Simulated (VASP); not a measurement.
# VO2 (P2_1/c) in VASP: relaxation of cell and atoms with PBE

Aim: the relaxation of cell and atoms of VO2 with PBE.

Program: VASP 6.6.1. These are calculated values, not measurements. Logs are shortened: lines on timing, memory, paths and dates and some standing lists are left out, and cuts for length are marked.

### 1 The crystal as given

The structure is monoclinic, space group P2_1/c (No. 14). The conventional cell has a = 5.356 Å, b = 4.525 Å, c = 5.382 Å, α = 90.00°, β = 115.22°, γ = 90.00°. Around V (site symmetry 1) lie 5 O at 1.76 to 2.02 Å. O (site symmetry 1) has 3 V at 1.85 to 2.02 Å as nearest neighbours. O (site symmetry 1) is surrounded by 2 V at 1.76 to 2.01 Å.

### 2 Relaxation of cell and atoms, PBE

Input file INCAR:

```
SYSTEM = VO2
  PREC = Accurate
  ENCUT = 600
  EDIFF = 1E-7
  ISMEAR = -1
  SIGMA = 0.05
  LREAL = .FALSE.
  LASPH = .TRUE.
  NELM = 120
  ALGO = Normal
  ISIF = 3
  LWAVE = .FALSE.
  LCHARG = .FALSE.
  GGA = PE
  IBRION = 2
  NSW = 40
  EDIFFG = -0.02
  KPAR = 4
```

Input file KPOINTS:

```
regular mesh
0
G
  6 7 6
  0 0 0
```

Input file POSCAR:

```
VO2
1.0
    5.3560223591      0.0000000000      0.0000000000
    0.0000000000      4.5253920000      0.0000000000
   -2.2934670346      0.0000000000      4.8692806705
V O
4 8
Direct
    0.2389000000      0.0201900000      0.2124400000
    0.7611000000      0.5201900000      0.2875600000
    0.7611000000      0.9798100000      0.7875600000
    0.2389000000      0.4798100000      0.7124400000
    0.1043000000      0.7878000000      0.8988000000
    0.8957000000      0.2878000000      0.6012000000
    0.8957000000      0.2122000000      0.1012000000
    0.1043000000      0.7122000000      0.3988000000
    0.4058000000      0.2930000000      0.1040000000
    0.5942000000      0.7930000000      0.3960000000
    0.5942000000      0.7070000000      0.8960000000
    0.4058000000      0.2070000000      0.6040000000
```

Potentials or basis: VASP PAW PBE potentials, release 64 (V_sv, O).

On the command line:

```bash
$ cat potpaw_PBE.64/V_sv/POTCAR potpaw_PBE.64/O/POTCAR > POTCAR
$ mpirun -np 4 vasp_std > vasp.out
```

OUTCAR:

```text
SYSTEM = VO2
   PREC = Accurate
   ENCUT = 600
   EDIFF = 1E-7
   ISMEAR = -1
   LREAL = .FALSE.
   LASPH = .TRUE.
   NELM = 120
   ISIF = 3
   GGA = PE
   IBRION = 2
   NSW = 40
   EDIFFG = -0.02

 ion  position               nearest neighbor table
   1  0.239  0.020  0.212-   9 1.76   5 1.85   7 1.89  10 2.01   8 2.02  12 2.09   3 2.61
   2  0.761  0.520  0.288-  10 1.76   6 1.85   8 1.89   9 2.01   7 2.02  11 2.09   4 2.61
   3  0.761  0.980  0.788-  11 1.76   7 1.85   5 1.89  12 2.01   6 2.02  10 2.09   1 2.61
   4  0.239  0.480  0.712-  12 1.76   8 1.85   6 1.89  11 2.01   5 2.02   9 2.09   2 2.61
   5  0.104  0.788  0.899-   1 1.85   3 1.89   4 2.02
   6  0.896  0.288  0.601-   2 1.85   4 1.89   3 2.02
   7  0.896  0.212  0.101-   3 1.85   1 1.89   2 2.02
   8  0.104  0.712  0.399-   4 1.85   2 1.89   1 2.02
   9  0.406  0.293  0.104-   1 1.76   2 2.01   4 2.09
  10  0.594  0.793  0.396-   2 1.76   1 2.01   3 2.09
  11  0.594  0.707  0.896-   3 1.76   4 2.01   2 2.09
  12  0.406  0.207  0.604-   4 1.76   3 2.01   1 2.09

  LATTYP: Found a simple monoclinic cell.
 ALAT       =     5.3560223591
 B/A-ratio  =     0.8449165624
 C/A-ratio  =     1.0049188818
 COS(beta)  =    -0.4261074372

  Lattice vectors:

 A1 = (   5.3560223591,   0.0000000000,   0.0000000000)
 A2 = (   0.0000000000,   4.5253920000,   0.0000000000)
 A3 = (  -2.2934670346,   0.0000000000,   4.8692806705)

Analysis of symmetry for initial positions (statically):
=====================================================================
 Subroutine PRICEL returns:
 Original cell was already a primitive cell.

 Routine SETGRP: Setting up the symmetry group for a
 simple monoclinic supercell.

 Subroutine GETGRP returns: Found  4 space group operations
 (whereof  2 operations were pure point group operations)
 out of a pool of  4 trial point group operations.

The static configuration has the point symmetry S_2 .
 The point group associated with its full space group is C_2h.

Analysis of symmetry for dynamics (positions and initial velocities):
=====================================================================
 Subroutine PRICEL returns:
 Original cell was already a primitive cell.

 Routine SETGRP: Setting up the symmetry group for a
 simple monoclinic supercell.

 Subroutine GETGRP returns: Found  4 space group operations
 (whereof  2 operations were pure point group operations)
 out of a pool of  4 trial point group operations.

The dynamic configuration has the point symmetry S_2 .
 The point group associated with its full space group is C_2h.

 Subroutine INISYM returns: Found  4 space group operations
 (whereof  2 operations are pure point group operations),
 and found     1 'primitive' translations

----------------------------------------------------------------------------------------

                                     Primitive cell

  volume of cell :     118.0221

  direct lattice vectors                    reciprocal lattice vectors
     5.356022359  0.000000000  0.000000000     0.186705718  0.000000000  0.087939767
     0.000000000  4.525392000  0.000000000     0.000000000  0.220975332  0.000000000
    -2.293467035  0.000000000  4.869280671     0.000000000  0.000000000  0.205369143

  length of vectors
     5.356022359  4.525392000  5.382368000     0.206379330  0.220975332  0.205369143

  position of ions in fractional coordinates (direct lattice)
     0.238900000  0.020190000  0.212440000
     0.761100000  0.520190000  0.287560000
     0.761100000  0.979810000  0.787560000
     0.238900000  0.479810000  0.712440000
     0.104300000  0.787800000  0.898800000
     0.895700000  0.287800000  0.601200000
     0.895700000  0.212200000  0.101200000
     0.104300000  0.712200000  0.398800000
     0.405800000  0.293000000  0.104000000
     0.594200000  0.793000000  0.396000000
     0.594200000  0.707000000  0.896000000
     0.405800000  0.207000000  0.604000000

  ion indices of the primitive-cell ions
   primitive index   ion index
                 1           1
                 2           2
                 3           3
                 4           4
                 5           5
                 6           6
                 7           7
                 8           8
                 9           9
                10          10
                11          11
                12          12

----------------------------------------------------------------------------------------

 KPOINTS: regular mesh

Automatic generation of k-mesh.
 Grid dimensions read from file:
 generate k-points for:    6    7    6

 Generating k-lattice:

  Cartesian coordinates                     Fractional coordinates (reciprocal lattice)
     0.031117620  0.000000000  0.014656628     0.166666667  0.000000000 -0.000000000
     0.000000000  0.031567905  0.000000000     0.000000000  0.142857143  0.000000000
     0.000000000  0.000000000  0.034228191     0.000000000  0.000000000  0.166666667

  Length of vectors
     0.034396555  0.031567905  0.034228191

  Shift w.r.t. Gamma in fractional coordinates (k-lattice)
     0.000000000  0.000000000  0.000000000

 Subroutine IBZKPT returns following result:
 ===========================================

 Found     80 irreducible k-points:

 Following reciprocal coordinates:
            Coordinates               Weight
  0.000000  0.000000  0.000000      1.000000
  0.166667  0.000000 -0.000000      2.000000
  0.333333  0.000000 -0.000000      2.000000
  0.500000  0.000000 -0.000000      1.000000
  0.000000  0.142857  0.000000      2.000000
  0.166667  0.142857 -0.000000      4.000000
[... 16 lines left out ...]
  0.000000  0.142857  0.166667      4.000000
  0.166667  0.142857  0.166667      4.000000
 [... further k-points ...]
   k-points           NKPTS =     80   k-points in BZ     NKDIM =     80   number of bands    NBANDS=     60
   number of dos      NEDOS =    301   number of ions     NIONS =     12
   total plane-waves  NPLWV =  82944
   dimension x,y,z NGX =    48 NGY =   36 NGZ =   48
   dimension x,y,z NGXF=    96 NGYF=   72 NGZF=   96
   ions per type =               4   8
   NGX,Y,Z   is equivalent  to a cutoff of  14.90, 13.23, 14.83 a.u.
   NGXF,Y,Z  is equivalent  to a cutoff of  29.80, 26.45, 29.65 a.u.
 SYSTEM =  VO2
   PREC   = accura    normal or accurate (medium, high low for compatibility)
   ISTART =      0    job   : 0-new  1-cont  2-samecut
   ICHARG =      2    charge: 1-file 2-atom 10-const
   ISPIN  =      1    spin polarized calculation?
   LNONCOLLINEAR =      F non collinear calculations
   LSORBIT =      F    spin-orbit coupling
   LASPH  =      T    aspherical Exc in radial PAW
   ENCUT  =  600.0 eV  44.10 Ry    6.64 a.u.  10.70  9.04 10.75*2*pi/ulx,y,z
   NELM   =    120;   NELMIN=  2; NELMDL= -5     # of ELM steps
   EDIFF  = 0.1E-06   stopping-criterion for ELM
   LREAL  =      F    real-space projection
   EDIFFG = -.2E-01   stopping-criterion for IOM
   NSW    =     40    number of steps for IOM
   IBRION =      2    ionic relax: 0-MD 1-quasi-New 2-CG
   NFREE  =      1    steps in history (QN), initial steepest desc. (CG)
   ISIF   =      3    stress and relaxation
   ISYM   =      2    0-nonsym 1-usesym 2-fastsym
   POTIM  = 0.5000    time-step for ionic-motion
   TEBEG  =    0.0;   TEEND  =   0.0 temperature during run
   PSTRESS=    0.0 pullay stress
   NELECT =     100.0000    total number of electrons
   NUPDOWN=      -1.0000    fix difference up-down
   EMIN   =  10.00;   EMAX   =-10.00  energy-range for DOS
   EFERMI =   0.00;   METHOD = LEGACY
   ISMEAR =    -1;   SIGMA  =   0.05  broadening in eV -4-tet -1-fermi 0-gaus
   EFERMI_NEDOS =   21; number of points for ismear=-14 and -15
   IALGO  =     38    algorithm
   IMIX   =      4    mixing-type and parameters
     AMIX     =   0.40;   BMIX     =  1.00
     AMIX_MAG =   1.60;   BMIX_MAG =  1.00
  volume/ion in A,a.u.               =       9.84        66.37
  Fermi-wavevector in a.u.,A,eV,Ry     =   1.549127  2.927426 32.651187  2.399795
  Thomas-Fermi vector in A             =   2.653979
   LORBIT       =      0    0 simple, 1 ext, 2 COOP (PROOUT), +10 PAW based schemes
   GGA     = PE    functional components
   LHFCALC =     F    Hartree Fock is set to
   AEXX    =    0.0000 exact exchange contribution
   IVDW    =     0    specifies the selected vdW correction
   LEPSILON=     F    determine dielectric tensor
   LRPA    =     F    only Hartree local field effects (RPA)
 conjugate gradient relaxation of ions
 non-spin polarized calculation
  energy-cutoff  :      600.00
  volume of cell :      118.02
 maximum number of plane-waves:      3958
 NGX is ok and might be reduce to    48
   NGX = 21   NGY = 19   NGZ = 21

--------------------------------------- Ionic step        1  -------------------------------------------

 number of electron     100.0000026 magnetization

 Free energy of the ion-electron system (eV)
  ---------------------------------------------------
  ext. energy  EPLUGINS =         0.00000000
  ---------------------------------------------------
  free energy    TOTEN  =      -103.44147931 eV

  energy without entropy =     -103.37548137  energy(sigma->0) =     -103.40848034

------------------------ aborting loop because EDIFF is reached ----------------------------------------

  FORCE on cell =-STRESS in cart. coord.  units (eV):
  Direction    XX          YY          ZZ          XY          YZ          ZX
  --------------------------------------------------------------------------------------
  -------------------------------------------------------------------------------------
  Total        3.3535058      4.9265720     -0.4245845      0.0000000      0.0000000     -3.1174169
  in kB       45.5246119     66.8793466     -5.7638321      0.0000000      0.0000000    -42.3196504
  external PRESSURE =      35.5467088 kB  Pullay stress =       0.0000000 kB
[... 119 lines left out ...]
  FREE ENERGIE OF THE ION-ELECTRON SYSTEM (eV)
  ---------------------------------------------------
  free  energy   TOTEN  =      -103.5363896029 eV

  energy  without entropy=     -103.4811180390  energy(sigma->0) =     -103.50875382

[... ionic steps 4 to 13 ...]

--------------------------------------- Ionic step       14  -------------------------------------------

 number of electron      99.9999984 magnetization

------------------------ aborting loop because EDIFF is reached ----------------------------------------
[... 87 lines left out ...]
--------------------------------------- Ionic step       16  -------------------------------------------

 number of electron      99.9999983 magnetization

 Free energy of the ion-electron system (eV)
  ---------------------------------------------------
  ext. energy  EPLUGINS =         0.00000000
  ---------------------------------------------------
  free energy    TOTEN  =      -103.59860976 eV

  energy without entropy =     -103.57227775  energy(sigma->0) =     -103.58544375

 E-fermi :   6.1917     XC(G=0): -11.7150

 val. band max:        6.1910100295   @ k =   0.5000   0.4286   0.3333
 cond. band min:       6.2011936115   @ k =   0.5000   0.4286   0.5000
 fundamental gap:      0.0101835821
 Fermi energy:         6.1917236688

 k-point     1 :       0.0000    0.0000    0.0000
  band No.  band energies     occupation
      1     -59.3459      2.00000
      2     -59.3370      2.00000
      3     -59.2726      2.00000
      4     -59.2721      2.00000
      5     -33.5167      2.00000
      6     -33.5123      2.00000
[... 1501 lines left out ...]
     59       7.9938      0.00000
     60       8.2699      0.00000

 [... further k-points ...]
[... 5 lines left out ...]
  --------------------------------------------------------------------------------------
  -------------------------------------------------------------------------------------
  Total        0.0290353      0.0357300     -0.0394041      0.0000000      0.0000000      0.0075384
  in kB        0.3897479      0.4796136     -0.5289315      0.0000000      0.0000000      0.1011899
  external PRESSURE =       0.1134767 kB  Pullay stress =       0.0000000 kB
[... 27 lines left out ...]
  FREE ENERGIE OF THE ION-ELECTRON SYSTEM (eV)
  ---------------------------------------------------
  free  energy   TOTEN  =      -103.5986097574 eV

  energy  without entropy=     -103.5722777504  energy(sigma->0) =     -103.58544375

 reached required accuracy - stopping structural energy minimisation
```

Run time: 86 min. Hardware: 4 MPI ranks of Intel Xeon Platinum 8175M at 2.50GHz (Skylake/Cascade Lake), shared host; peak memory 0.63 GiB.

What came out:

```yaml
Free_energy: -103.5986 eV
Relaxed_volume: 9.95 Å³/atom
Relaxed_cell: a = 5.376 Å, b = 4.592 Å, c = 5.424 Å, α = 90.00°, β = 116.96°, γ = 90.00°
Space_group_after_relaxing_to_0.05_Å: P2_1/c (No. 14)
Energy_gained_by_relaxing: 13.1 meV/atom
Ionic_steps: 16
Pressure_after_relaxing: 0.0 GPa
Largest_force_after_relaxing: 0.017 eV/Å
Band_gap_on_the_k_mesh: none (metal or under the smearing width)
```

Forces on the atoms (eV/Å):
```
V    0.008 -0.001  0.001
V   -0.008 -0.001 -0.001
V   -0.008  0.001 -0.001
V    0.008  0.001  0.001
O    0.007  0.015 -0.003
O   -0.007  0.015  0.003
O   -0.007 -0.015  0.003
O    0.007 -0.015 -0.003
O   -0.010  0.002  0.005
O    0.010  0.002 -0.005
O    0.010 -0.002 -0.005
O   -0.010 -0.002  0.005
```

The path:
| step | energy change (eV) | largest force (eV/Å) | pressure (GPa) | volume (Å³) |
| --- | --- | --- | --- | --- |
| 1 | 0.0000 | 0.4994 | 3.55 | 118.02 |
| 2 | -0.0437 | 0.7759 | -5.34 | 121.76 |
| 3 | -0.0949 | 0.3205 | -1.82 | 120.14 |
| 4 | -0.1412 | 0.2106 | 0.11 | 119.16 |
| 5 | -0.1434 | 0.1943 | 0.66 | 118.90 |
| 6 | -0.1477 | 0.2718 | -0.33 | 119.41 |
| 7 | -0.1491 | 0.1649 | -0.03 | 119.25 |
| 8 | -0.1537 | 0.0789 | -0.02 | 119.41 |
| 9 | -0.1546 | 0.0665 | 0.01 | 119.53 |
| 10 | -0.1560 | 0.0329 | -0.24 | 119.59 |
| 11 | -0.1562 | 0.0416 | -0.35 | 119.62 |
| 12 | -0.1567 | 0.0342 | 0.18 | 119.30 |
| 13 | -0.1568 | 0.0247 | 0.06 | 119.37 |
| 14 | -0.1570 | 0.0211 | 0.01 | 119.36 |
| 15 | -0.1570 | 0.0216 | 0.01 | 119.36 |
| 16 | -0.1571 | 0.0171 | 0.01 | 119.36 |

Final structure:
```
V O
1.0
     5.37544    0.00000   -0.08706
     0.00000    4.59249    0.00000
    -2.38035    0.00000    4.87348
V O
4 8
Direct
  0.23469 0.02463 0.20645
  0.76531 0.52463 0.29355
  0.76531 0.97537 0.79355
  0.23469 0.47537 0.70645
  0.11089 0.78319 0.90160
  0.88911 0.28319 0.59840
  0.88911 0.21681 0.09840
  0.11089 0.71681 0.40160
  0.40280 0.29810 0.10437
  0.59720 0.79810 0.39563
  0.59720 0.70190 0.89563
  0.40280 0.20190 0.60437
```

Levels at points of the mesh, in eV from the Fermi level:
| k point | band 47 | band 48 | band 49 | band 50 | band 51 | band 52 | band 53 | band 54 |
| --- | --- | --- | --- | --- | --- | --- | --- | --- |
| (0.00, 0.00, 0.00) | -2.27 | -1.41 | -0.58 | -0.51 | 0.06 | 0.23 | 0.47 | 0.49 |
| (0.50, 0.00, 0.00) | -2.24 | -2.09 | -0.20 | -0.13 | 0.40 | 0.66 | 0.86 | 0.96 |
| (0.00, 0.00, 0.50) | -2.02 | -2.02 | -0.14 | -0.14 | 0.11 | 0.11 | 0.83 | 0.83 |
| (0.50, 0.00, 0.50) | -2.28 | -2.28 | -0.17 | -0.17 | 0.92 | 0.92 | 1.04 | 1.04 |

Caveat: the run has no spin polarisation; semilocal functionals often make such compounds metallic where correlation or magnetic order opens a gap, which also shifts bond lengths. PBE usually gives volumes a little too large and moduli too small.
